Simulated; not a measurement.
Input of a run:

input.yaml

```yaml
crystal:
  lattice:
    - [-1.6624996, 1.6624996, 5.70069652]
    - [1.6624996, -1.6624996, 5.70069652]
    - [1.6624996, 1.6624996, -5.70069652]
  atoms:
    - { symbol: Ta, position: [0.74958442, 0.74958442, 0.0] }
    - { symbol: Ta, position: [0.49958442, 0.99958442, 0.5] }
    - { symbol: P, position: [0.16641757, 0.16641757, 0.0] }
    - { symbol: P, position: [0.91641757, 0.41641757, 0.5] }
hamiltonian:
  xc: pbesol
  pseudopotentials: { kind: paw }
  dispersion: d3bj
kpoints:
  mp_grid: { grid: [11, 11, 11] }
scf:
  occupations: { method: fermi_dirac, width: 0.05 }
output:
  forces: true
  stress: true
relax:
  f_tol: 0.01
  max_steps: 40
  cell: { stress_tol: 0.05 }
```

Potentials or basis: built-in PAW.

Command:

```sh
$ dft run input.yaml --threads 2 --pin off --max-ram 5632MiB --backend cpu --events-out ev --progress --plain --runs-dir out
```

Task: What does it give for the relaxed volume?

Result: 15.00 Å³/atom.

Task: Estimate the space group after relaxing (to 0.05 Å).

Result: I4_1md (No. 109).

Task: Predict the relaxed cell.

Result: a = 6.031 Å, b = 6.031 Å, c = 6.031 Å, α = 148.40°, β = 148.40°, γ = 45.29°.

The path:
```tsv
step	energy change (eV)	largest force (eV/Å)	volume (Å³)
1	0.0000	0.0129	63.02
2	-0.0360	0.0086	57.79
3	-0.1013	0.0032	60.18
4	-0.1018	0.0024	60.02
5	-0.1018	0.0028	60.01
6	-0.1010	0.0028	60.01
```

Caveat: the plane-wave basis is chosen anew once the cell has moved, so the energies of steps on either side of that aren't comparable; the PAW data sets come from PBE, with cores solved anew for the run's functional, which leaves a small shift of forces and pressure. Spin-orbit coupling is left out, which matters for the levels of Ta.

Run time: the PBEsol+D3(BJ) cell relaxation behind this (4 atoms in its input) needed 29 s of wall time on 2 threads of Intel Xeon Platinum 8375C (Ice Lake), with a peak memory of 0.56 GiB. The host was shared with other jobs. The program was a development build.
